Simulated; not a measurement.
## SrP$_{3}$: input and output

Input file of the program:

```yaml
crystal:
  lattice:
    - [4.66284, 3.694182, 0.0]
    - [4.66284, -3.694182, 0.0]
    - [2.295512, 0.0, -5.291936]
  atoms:
    - { symbol: P, position: [0.0105, 0.0105, 0.6906] }
    - { symbol: P, position: [0.9895, 0.9895, 0.3094] }
    - { symbol: Sr, position: [0.3382, 0.3382, 0.8523] }
    - { symbol: Sr, position: [0.6618, 0.6618, 0.1477] }
    - { symbol: P, position: [0.3964, 0.8844, 0.6795] }
    - { symbol: P, position: [0.1156, 0.6036, 0.3205] }
    - { symbol: P, position: [0.6036, 0.1156, 0.3205] }
    - { symbol: P, position: [0.8844, 0.3964, 0.6795] }
  symmetry: { tolerance: 0.0003 }
kpoints:
  mp_grid: { grid: [5, 5, 6], shift: [0, 0, 0] }
  band_path:
    path:
      - [0.0, 0.0, 0.0]
      - [0.43644507, -0.43644507, 0.0]
      - [-0.43644507, -0.56355493, 0.0]
      - [-0.5, -0.5, 0.0]
      - [0.0, 0.0, 0.0]
      - [-0.5, -0.5, -0.5]
      - [-0.31649335, -0.68350665, -0.5]
      - [0.31649335, -0.31649335, -0.5]
      - [0.0, 0.0, -0.5]
      - [0.0, 0.0, 0.0]
      - [0.0, -0.5, -0.5]
    npoints: 6
magnetization:
  spin_polarized: false
scf:
  occupations: { method: fermi_dirac }
  lower_state_search: "off"
  max_iter: 200
hamiltonian:
  pseudopotentials: { kind: paw }
  xc: pbe
basis:
  ecutwfc: 420
  fft_grid_basis: typed
output:
  forces: true
  stress: true
  eigenvalues: true
  bader: true
  populations: true
  elf: true
  write_potential: true
  volumetric_format: npy
  dos:
    e_range: [-12, 8]
    de: 0.05
    projected: { site_lists: { P: [P], Sr: [Sr] } }
checkpoint:
  read: saved_state
```

The run starts from an earlier solution of this cell. 

Excerpt of what it printed:

```
SCF iter   1: F=—  Δρ=3.47e-4  dr2=1.91e-4
SCF iter   2: F=—  Δρ=2.01e-4  dr2=7.60e-5
SCF iter   3: F=—  Δρ=3.09e-5  dr2=1.82e-6
SCF iter   4: F=—  Δρ=5.72e-6  dr2=1.09e-7
SCF iter   5: F=-11627.8692 eV  Δρ=1.85e-6  dr2=1.24e-8
Free energy (F): -11627.8692 eV
Harris-Foulkes:  -11627.8692 eV  (|F-HF|=1.28e-9)
Internal energy: -11627.8552 eV  (E = F + TS)
E sigma→0 (E₀):  -11627.8622 eV
Entropy (-TS):   -0.0140 eV (-1.748 meV/atom)
Fermi energy:    8.1866 eV
--- Per-component energies (eV) ---
  E_band       = -152.9972
  E_kinetic    = 910.1828
  E_local      = -1629.7674  (includes V_loc(G=0)·N_el)
  E_nonlocal   = 605.4255
  E_hartree    = 388.2534
  E_xc         = -716.0033
  E_vxc        = -689.2743  (∫ρ·V_xc dr)
  E_paw        = -8804.9206  (= ΣΔE_a)
  E_vpaw       = -126.0700  (= ΣTr[D̂ρ^β])
  E_aug_tail   = 0.0000  (compensation charges beyond the density's cutoff)
  E_ewald      = -2381.0257
  E_smearing   = -0.0140  (= −TS)
--- Forces (eV/Å), atoms counted from 1 ---
  atom   1  P      0.1777     0.0000    -0.0493
  atom   2  P     -0.1777     0.0000     0.0493
  atom   3  Sr    -0.1025     0.0000     0.0357
  atom   4  Sr     0.1025     0.0000    -0.0357
  atom   5  P     -0.0314    -0.1964     0.0599
  atom   6  P      0.0314    -0.1964    -0.0599
  atom   7  P      0.0314     0.1964    -0.0599
  atom   8  P     -0.0314     0.1964     0.0599
--- Stress (GPa, compression-positive) ---
       -1.5628       0.0000      -0.0492
        0.0000      -1.7620       0.0000
       -0.0492       0.0000      -0.7675
  P = ⅓ Tr σ = -1.3641 GPa (-13.641 kbar)
--- Löwdin populations: 8 sites ---
  site symbol       q [e]
     0      P      5.0306
     1      P      5.0306
     2     Sr      8.4164
     3     Sr      8.4164
     4      P      5.5503
     5      P      5.5503
     6      P      5.5503
     7      P      5.5503
  spilling = 0.0181 (of n_electrons = 50.0000)
--- Bader charges: 8 sites ---
  site symbol  charge [e]  shift [e]
     0      P     -0.1927     0.0016
     1      P     -0.1927     0.0016
     2     Sr      1.4091     0.0000
     3     Sr      1.4091     0.0000
     4      P     -0.6082     0.0008
     5      P     -0.6082     0.0008
     6      P     -0.6082     0.0008
     7      P     -0.6082     0.0008
```

Origin: a database entry at a rescaled volume.

Timing: the run behind this (8 atoms in its input) took 83 s of wall time on one thread (processor not recorded). The program was a development build.
